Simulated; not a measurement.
TaO2:

```
Ta O
1.0
     5.00715    0.00000    0.00000
     0.00000    5.00715    0.00000
     0.00000    0.00000    2.87610
Ta O
2 4
Direct
  0.50000 0.50000 0.00000
  0.00000 0.00000 0.50000
  0.78528 0.78528 0.00000
  0.21472 0.21472 0.00000
  0.28528 0.71472 0.50000
  0.71472 0.28528 0.50000
```

The cell comes from a database or a generator and needn't be the stable form of this composition.

* Program: an electronic-structure code
* Task: relaxation of cell and atoms
* Functional: r2SCAN
* Potentials or basis: built-in PAW
* Cutoff: 500 eV (not typed: the program's choice for these potentials)
* k mesh: 6 × 6 × 9
* Occupations: fermi-dirac, width 0.05 eV
* Spin: no spin polarisation

At the start: volume 12.02 Å³/atom.

How do energy, volume and symmetry change on relaxing?

It ends after 5 steps and the volume is 11.72 Å³/atom (-2.5 %); space group P4_2/mnm (No. 136, to 0.05 Å).

Step by step:
| step | energy change (eV) | largest force (eV/Å) | volume (Å³) |
| --- | --- | --- | --- |
| 1 | 0.0000 | 0.1448 | 72.11 |
| 2 | -0.0438 | 0.0382 | 69.93 |
| 3 | -0.0454 | 0.0310 | 70.32 |
| 4 | -0.0455 | 0.0028 | 70.32 |
| 5 | -0.0444 | 0.0025 | 70.32 |

Final structure:
```xyz
6
Lattice="4.9502 0.0000 0.0000 0.0000 4.9502 0.0000 0.0000 0.0000 2.8695" Properties=species:S:1:pos:R:3 pbc="T T T"
Ta    2.4751    2.4751    0.0000
Ta    0.0000    0.0000    1.4347
O     3.8940    3.8940    0.0000
O     1.0562    1.0562    0.0000
O     1.4189    3.5313    1.4347
O     3.5313    1.4189    1.4347
```

Caveat: the plane-wave basis is chosen anew once the cell has moved, so the energies of steps on either side of that aren't comparable; the PAW data sets come from PBE, with cores solved anew for the run's functional, which leaves a small shift of forces and pressure.

Run time: a run of the r2SCAN cell relaxation behind this (6 atoms in its input) took 73 s of wall time on 2 threads of Arm Neoverse N1, with a peak memory of 0.59 GiB. The command was `dft run input.yaml --threads 2 --pin off --max-ram 5632MiB --backend cpu --events-out ev --progress --plain --runs-dir out`. The host was shared with other jobs. The program was a development build.
